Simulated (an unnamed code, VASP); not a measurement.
Nb2N in VASP and in the unnamed code

```
Nb N
1.0
     3.13623    0.00000    0.00000
    -1.56811    2.71605    0.00000
     0.00000    0.00000    4.82410
Nb N
2 1
Cartesian
  0.0000 1.8107 3.6064
  1.5681 0.9054 1.2177
  0.0000 0.0000 2.4120
```

Change from the starting cell: volume scaled by 0.98.

Alike in both runs: task single point; functional PBE; k mesh 10 × 10 × 6; occupations fermi-dirac, width 0.05 eV; no spin polarisation.

|  | VASP | unnamed code |
| --- | --- | --- |
| version | VASP 6.6.1 | unnamed code |
| potentials or method | VASP PAW PBE potentials, release 64 (Nb_sv, N) | unnamed-code PAW |
| plane-wave cutoff (eV) | 520 | 420 |
| valence electrons in the cell | 31 | 31 |

```tsv
	VASP	unnamed code	unnamed code less VASP
gap on the k mesh at the Fermi level (eV)	none	none	-
pressure (GPa)	1.2	1.7	+0.48
largest component of the traceless stress (GPa)	0.48	0.46	-0.019
rms of the force components (eV/Å)	0.045	0.042	-0.0030
```

Atom by atom the forces differ by 0.003 eV/Å (rms over components). A gap of «none» marks a metal or a gap that the smearing closes. The functional is the same, so the differences come from potentials, cutoffs and numerics.

Cost of the runs:

|  | VASP | unnamed code |
| --- | --- | --- |
| wall time | not given | 1.6 s |
| run on | 1 core | 2 threads |
| processor | Intel Xeon 6975P-C (Granite Rapids) | Intel Xeon at 2.7 GHz |
| launch command | `mpirun -np 1 vasp_std > vasp.out` | `dft run input.yaml --threads 2 --pin off --max-ram 5120MiB --backend cpu --events-out ev --progress --plain --runs-dir out` |

Each run was timed once on a shared host, so it is rough. A run may also have computed things that aren't shown. The unnamed code was a development build. These times show the scale of the cost.
